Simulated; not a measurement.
Predict the output of the script below (unnamed code's Python interface).

`alas_elastic.py`
```python
"""Stiffness tensor and moduli of AlAs."""

import warnings

import dft
import numpy as np

warnings.simplefilter("ignore", dft.DeckWarning)

cell = (
    dft.Lattice.from_parameters(4.002394, 4.002394, 6.577805, alpha=90.0, beta=90.0, gamma=120.0)
    .atom("Al", (1 / 3, 2 / 3, 0.000683))
    .atom("Al", (2 / 3, 1 / 3, 0.500683))
    .atom("As", (1 / 3, 2 / 3, 0.375317))
    .atom("As", (2 / 3, 1 / 3, 0.875317))
)

setup = (
    cell.calculation()
    .basis(18 * dft.Ha)
    .pseudopotentials("paw")
    .functional(dft.Functional.PBESOL)
    .occupations("fixed")
    .kpoints(12, 12, 4)
)
out = setup.elastic("clamped_ion").run()
elastic = out.elastic

print(np.array2string(np.round(elastic.c_gpa, 1) + 0.0, suppress_small=True))
print("Voigt stress of the unstrained cell (GPa, tension positive):", np.round(elastic.sigma0_gpa, 3) + 0.0)
print("smallest eigenvalue of C:", round(elastic.stability.min_eigenvalue_gpa, 1), "GPa; tensor positive definite:", elastic.stability.min_eigenvalue_gpa > 0)
# averaged moduli need a positive definite tensor
if elastic.stability.min_eigenvalue_gpa > 0:
    m = elastic.moduli
    anisotropy = 5 * m.g_voigt_gpa / m.g_reuss_gpa + m.k_voigt_gpa / m.k_reuss_gpa - 6
    print(f"Voigt K {m.k_voigt_gpa:.1f} G {m.g_voigt_gpa:.1f}; Reuss K {m.k_reuss_gpa:.1f} G {m.g_reuss_gpa:.1f}; universal anisotropy index {anisotropy:.3f}")
```

```console
$ python alas_elastic.py
[[159.5  37.2  20.4   0.    0.    0. ]
 [ 37.2 159.5  20.4   0.    0.    0. ]
 [ 20.4  20.4 177.2   0.    0.    0. ]
 [  0.    0.    0.   41.2   0.    0. ]
 [  0.    0.    0.    0.   41.2   0. ]
 [  0.    0.    0.    0.    0.   61.1]]
Voigt stress of the unstrained cell (GPa, tension positive): [-0.081 -0.081 -0.048  0.     0.     0.   ]
smallest eigenvalue of C: 41.2 GPa; tensor positive definite: True
Voigt K 72.5 G 56.6; Reuss K 72.5 G 53.2; universal anisotropy index 0.320
```

Caveats:
- The Fermi level of a run with fixed occupations marks the highest occupied state on its mesh, not mid-gap.
- A positive definite tensor excludes instabilities under uniform strain alone; phonons elsewhere in the zone can still be imaginary.
- These are clamped-ion constants: where atoms have free coordinates under strain, the relaxed-ion ones can be far smaller or negative, so this tensor doesn't settle whether the crystal is stable.
- This cell is a computed structure, which may not be the phase found in nature.
- The constants belong to the cell that was strained; where it wasn't relaxed first it may be under stress.
- It ran for 2.7 min on 1 thread of Intel(R) Xeon(R) Processor @ 2.30GHz, with other jobs on the host, peak memory 0.8 GiB.

(A comment or docstring line of the script was reworded after the run, the code is as it ran.)
